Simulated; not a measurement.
C (diamond)

Computed with an electronic-structure code (plane waves, PAW, 420 eV cutoff): PBE, scalar-relativistic, no spin polarisation, 20×20×20 k-mesh, Gaussian smearing of 0.05 eV; PAW files: the program's generated set soft_2.

Space group Fd-3m:1 (No. 227). a = 3.571 Å, b = 3.571 Å, c = 3.571 Å, α = 90.00°, β = 90.00°, γ = 90.00°
```json
{"atom": "C", "site": "8a", "symmetry": "-43m", "x": "0.2500", "y": "0.2500", "z": "0.2500"}
```

The run used a cell of 2 atoms; the mesh refers to it.

| Item | Value |
| --- | --- |
| Volume | 5.69 Å³/atom |

(1) Fill in the band gap (PBE).

Answer:

(1) 4.13 eV.

Within 0.6 eV of the edges the projected states are 100 % C 2p at the top of the valence band and 56 % C 2p at the bottom of the conduction band. 

**What was measured.** A measured cell of cubic C (space group Fd-3m) at 293 K, from the Crystallography Open Database (2023, doi:10.1107/S1600576723002819), has a = 3.567 Å and 5.67 Å³/atom.

**Comparison.** The computed cell (3.571 Å, 5.69 Å³/atom) differs from the database's by +0.4 % in volume, about +0.1 % in length. Agreement this close is partly luck: the calculation is for a static lattice, the crystal has zero-point motion and thermal expansion.

Kohn–Sham gaps of semilocal functionals lie under measured ones, often by a third or more.

Time and hardware: the PBE single point behind this (2 atoms in its input) took 11 s of wall time on 2 threads (processor not recorded). The program was a development build.
